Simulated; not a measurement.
Runs of the program on MnRh. It takes space group Pm-3m (No. 221, cubic). Conventional cell: a = 3.044 Å, b = 3.044 Å, c = 3.044 Å, α = 90.00°, β = 90.00°, γ = 90.00°. Rh (site symmetry m-3m) has 8 Mn at 2.64 Å as nearest neighbours. Around Mn (site symmetry m-3m) lie 8 Rh at 2.64 Å.

```tsv
task	level	spin	cell	k mesh	cutoff (eV)	points for each segment of the path	atoms under strain	gap on the mesh (eV)	pressure (GPa)	moment (μB)	relaxed volume (Å³/atom)
band structure	r2SCAN	non-collinear, ferromagnetic start, SOC	as given	7 × 7 × 7	500	14	-	none	-3.6	4.14	-
relaxation of cell and atoms	BLYP	collinear, ferromagnetic start	relaxed	9 × 9 × 9	420	-	-	none	0.0	4.10	14.63
elastic constants	PBEsol	collinear, ferromagnetic start	as given	7 × 7 × 7	420	-	relaxed	none	-10.2	(b)	-
relaxation of cell and atoms	PBEsol	collinear, ferromagnetic start	relaxed	9 × 9 × 9	420	-	-	none	0.0	4.03	13.33
relaxation of cell and atoms	PBEsol+D3(BJ)	collinear, ferromagnetic start	relaxed	9 × 9 × 9	420	-	-	none	0.0	(a)	13.00
```

Alike in all rows: potentials or basis built-in PAW; smearing fermi-dirac 0.05 eV.

Task: Fill in the values left out.

Result: (a) 4.00; (b) 4.07.

Caveats: the PAW data sets come from PBE, with cores solved anew for the run's functional, which leaves a small shift of forces and pressure; the plane-wave basis is chosen anew once the cell has moved, so the energies of steps on either side of that aren't comparable (some runs); the magnetic or orbital state may not be the lowest (some runs); the cell is more than 3 GPa from zero pressure, which shifts response properties (some runs); elastic constants of metals need much finer meshes, so these are rough (some runs); pairwise dispersion overbinds metals, which lowers pressure and volume (some runs).

A k mesh can miss the band edges, and rows without SOC leave out spin-orbit coupling on Rh.

A gap of «none» marks a metal or a gap under the smearing width.

Wall times with 2 atoms in the input: PBEsol cell relaxation, 25 s; BLYP cell relaxation, 26 s; PBEsol+D3(BJ) cell relaxation, 30 s; PBEsol elastic-constant run, 30 s; r2SCAN band structure with spin-orbit coupling, 73 s. They ran on 2 threads of Intel Xeon at 2.5 GHz (Skylake/Cascade Lake). Launch command: `dft run input.yaml --threads 2 --pin off --max-ram 5632MiB --backend cpu --events-out ev --progress --plain --runs-dir out`. Each time covers all that its run computed. The hosts were shared, and the program was a development build.
